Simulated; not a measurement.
# Field gradients at the nuclei in Hg₆S₄Br₃Cl

The cell is a structure deposited in the COD, its atoms then relaxed with PBE in this cell.

```cif
data_Hg6S4Br3Cl
_symmetry_space_group_name_H-M 'C2/m'
_symmetry_Int_Tables_number 12
_cell_length_a 17.8240
_cell_length_b 9.2380
_cell_length_c 10.2690
_cell_angle_alpha 90.000
_cell_angle_beta 115.690
_cell_angle_gamma 90.000
loop_
_atom_site_label
_atom_site_type_symbol
_atom_site_symmetry_multiplicity
_atom_site_Wyckoff_symbol
_atom_site_fract_x
_atom_site_fract_y
_atom_site_fract_z
Hg1 Hg 8 j 0.6321 0.7333 0.5035
Hg5 Hg 4 i 0.7202 0.0000 0.7903
Hg7 Hg 4 i 0.5748 0.0000 0.2238
Hg9 Hg 8 j 0.4248 0.7259 0.2003
S13 S 8 j 0.5695 0.7384 0.2414
S17 S 8 j 0.7017 0.7384 0.7655
Br21 Br 4 i 0.2515 0.0000 0.4970
Br23 Br 2 c 0.0000 0.0000 0.5000
Br24 Br 2 d 0.5000 0.0000 0.5000
Br25 Br 4 i 0.6256 0.0000 0.9898
Cl Cl 4 i 0.8830 0.0000 0.0028
```

One atom of each set is listed; the run and its k-mesh use a cell of 28 atoms with edges of 10.04, 10.04, 10.27 Å.

All values are calculated (DFT, PBE, plane waves and PAW, scalar-relativistic, 420 eV cutoff, Γ-centred 4×4×3 k-points, Fermi–Dirac smearing 0.02 eV), not measured.

Conventions: |V_zz| ≥ |V_yy| ≥ |V_xx|, η = (V_xx − V_yy)/V_zz, C_Q = eQV_zz/h.

Hg-201: I = 3/2, Q = 387.0 mb; 33S: I = 3/2, Q = -69.40 mb; ⁸¹Br: I = 3/2, Q = 257.9 mb; ³⁵Cl: I = 3/2, Q = -81.12 mb. Quadrupole moments are those of Pyykkö's year-2017 table.

Question: Which values are expected at the nuclei?

Answer: 

```csv
site,atoms,first shell,V_zz (10²¹ V/m²),η,C_Q (MHz)
Hg1,4,"2 S at 2.43 Å, angle 176°; also 3 Br at 3.05–3.22 Å",-46.4,0.14,-434
Hg5,2,"2 S at 2.44 Å; also 1 Cl at 2.77 Å, 2 Br at 3.17–3.20 Å",-42.5,0.36,-398
Hg7,2,"2 S at 2.43 Å, 1 Br at 2.91 Å; also 2 Br at 3.18–3.28 Å",-45.0,0.28,-421
Hg9,4,"2 S at 2.43 Å; also 1 Cl at 2.78 Å, 1 Br at 3.08 Å",-43.4,0.38,-406
S13,4,3 Hg at 2.43 Å,-5.85,0.07,9.81
S17,4,3 Hg at 2.43–2.44 Å,-5.94,0.11,9.97
Br21,2,6 Hg at 3.05–3.22 Å,-6.84,0.10,-42.7
Br23,1,8 Hg at 3.18–3.47 Å,-6.47,0.07,-40.3
Br24,1,12 Hg at 3.40–3.76 Å,-4.91,0.35,-30.6
Br25,2,5 Hg at 2.91–3.28 Å,10.73,0.73,66.9
Cl,2,3 Hg at 2.77–2.78 Å,-7.74,0.48,15.2
```

At Hg1, Hg5 and Hg9 V_zz points along the line of its two bonds (within 1°) in each case. At S13, S17 and Cl V_zz stands upright on the plane through its three neighbours (within 6°) in each case. At Br25 V_zz points along its shortest bond, to Hg (within 2°).

Spin–orbit coupling is left out, which by the program's warning shifts gradients at and beside heavy atoms such as Hg by some per cent, and by up to a factor of two.

The relaxation (3 steps) took 67 s of wall time (4.3 min of CPU time) and 4.4 GiB at its peak, on 4 threads of Intel Xeon 6975P-C (Granite Rapids) (x86_64; 32 cores open to the job, memory cap 8.0 GiB, no GPU), a shared host with a load of 0.4 a core.
